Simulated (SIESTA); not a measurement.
Crystal: TiPd.

```
Pd Ti
1.0
     3.18000    0.00000    0.00000
     0.00000    3.18000    0.00000
     0.00000    0.00000    3.18000
Pd Ti
1 1
Direct
  0.00000 0.00000 0.00000
  0.50000 0.50000 0.50000
```

```yaml
Program: SIESTA 5.4.2
Task: relaxation of cell and atoms
Functional: vdW-DF2
Potentials_or_basis: PseudoDojo 0.4 standard (PBE files)
Basis: DZP (energy shift 0.003 Ry; two zetas on semicore shells)
Grid_cutoff: 800 Ry
Energy_shift: 0.003 Ry
k_mesh: 6 × 6 × 6
Occupations: fermi-dirac, width 0.05 eV
Spin: no spin polarisation
```

At the start: pressure 9.6 GPa; volume 16.08 Å³/atom.

Question: Where does the relaxation end?

Answer: Over 4 steps the energy falls by 29.6 meV/atom and the volume is 17.17 Å³/atom (+6.8 %); space group Pm-3m (No. 221, to 0.05 Å).

The path:
| step | energy change (eV) | largest force (eV/Å) | pressure (GPa) | volume (Å³) |
| --- | --- | --- | --- | --- |
| 1 | 0.0000 | 0.0000 | 9.63 | 32.16 |
| 2 | -0.0087 | 0.0000 | 8.82 | 32.31 |
| 3 | -0.0589 | 0.0000 | 0.80 | 34.11 |
| 4 | -0.0591 | 0.0000 | -0.07 | 34.34 |

Final structure:
```
Pd Ti
1.0
     3.25031    0.00000    0.00000
     0.00000    3.25031    0.00000
     0.00000    0.00000    3.25031
Pd Ti
1 1
Direct
  0.00000 0.00000 0.00000
  0.50000 0.50000 0.50000
```

Caveat: the potentials were made for another functional, which shifts forces and pressure; the basis of atomic orbitals isn't converged, which shifts pressures, moduli and gaps.

Time and hardware: the vdW-DF2 cell relaxation behind this (2 atoms in its input) needed 4.1 min of wall time on one thread of Intel Xeon 6975P-C (Granite Rapids). The command was `siesta TiPd.fdf > TiPd.out 2>&1`. The host was shared with other jobs.
